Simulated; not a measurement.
The system is EuMg2Bi2.

```
CELL_PARAMETERS angstrom
4.77160 0.00000 0.00000
-2.38580 4.13233 0.00000
0.00000 0.00000 7.83650
ATOMIC_POSITIONS crystal
Bi 0.33333 0.66667 0.75008
Bi 0.66667 0.33333 0.24992
Eu 0.00000 0.00000 0.00000
Mg 0.33333 0.66667 0.37240
Mg 0.66667 0.33333 0.62760
```

Base run:

* Program: an electronic-structure code
* Functional: PBE
* Potentials or basis: built-in PAW
* Cutoff: 420 eV (not typed: the program's choice for these potentials)
* k mesh: 7 × 7 × 4
* Occupations: fermi-dirac, width 0.05 eV
* Spin: collinear spin, ferromagnetic start
* Starting moments: [0.0, 0.0, 7.0, 0.0, 0.0] μB

Its results: band gap on the k mesh none (metal or under the smearing width); pressure 1.1 GPa; largest force 0.175 eV/Å.

The run is repeated on the same cell with these changes: spin from collinear spin, ferromagnetic start to no spin polarisation. What comes out?

Band gap on the k mesh none (metal or under the smearing width); pressure 0.2 GPa; largest force 0.321 eV/Å.

Caveats: spin-orbit coupling is left out, which moves the levels of the heavy elements; without U or exact exchange the f levels are misplaced, which can close gaps and shift moments and volumes.

Run times: of two timed runs behind this (PBE single point; inputs of 5 atoms), the shorter took 21 s of wall time and the longer 58 s, on 2 threads of Arm Neoverse V2. Launch command: `dft run input.yaml --threads 2 --pin off --max-ram 5632MiB --backend cpu --events-out ev --progress --plain --runs-dir out`. The hosts were shared, and the program was a development build.
